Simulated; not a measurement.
# Mg$_{2}$Si: strain energy, fitted

Mg$_{2}$Si, Fm-3m, a = 6.326 Å. The program: PBEsol, PAW, 420 eV, Γ-centred 8×8×6 mesh on 6 atoms, Gaussian smearing 0.01 eV; no spin polarisation. Series: biaxial strain in the a-b plane, c and atoms relaxed; x is the strain in per cent. The axes a, b, c are those of the computed cell (4.473, 4.473, 6.326 Å), along [1 1 0], [-1 1 0], [0 0 1] of the cell named above. y is the free energy over the unstrained cell, V0 = 21.096 Å³/atom.

| x (%) | y (meV/atom) |
| --- | --- |
| -4.5 | 38.67 |
| -3.0 | 16.72 |
| -1.5 | 4.11 |
| 0.0 | 0.00 |
| 1.5 | ? |
| 3.0 | 14.81 |
| 4.5 | 32.29 |

Question: Fit y = c2 x² + c3 x³ to the other rows, turn c2 into a modulus, and predict the missing energy.

Answer: Least squares on the rows shown. y = 1.7521 x² − 0.035045 x³. In eV per unit strain² c2 is 17.52; M is the biaxial modulus (E = M V0 ε²): 17.52 × 160.2 / (21.096) = 133 GPa. At x = 1.5 the fit asked for gives 3.82 meV/atom. The run gave 3.80 meV/atom, so the fit is 0.02 meV/atom too high, within the rms miss on the fitted rows (0.02 meV/atom).

Where the gap has closed, the smearing of 0.02 eV or less is narrow for a metal on this mesh.

Run times: 10 of the runs behind this (inputs of 6 atoms) took 24 to 91 s of wall time each (median 80 s), on one thread (processor not recorded). Of these: PBEsol single point, 24 s; PBEsol cell relaxation (6 runs), 79 to 91 s each. This isn't a like-for-like benchmark. The program was a development build.
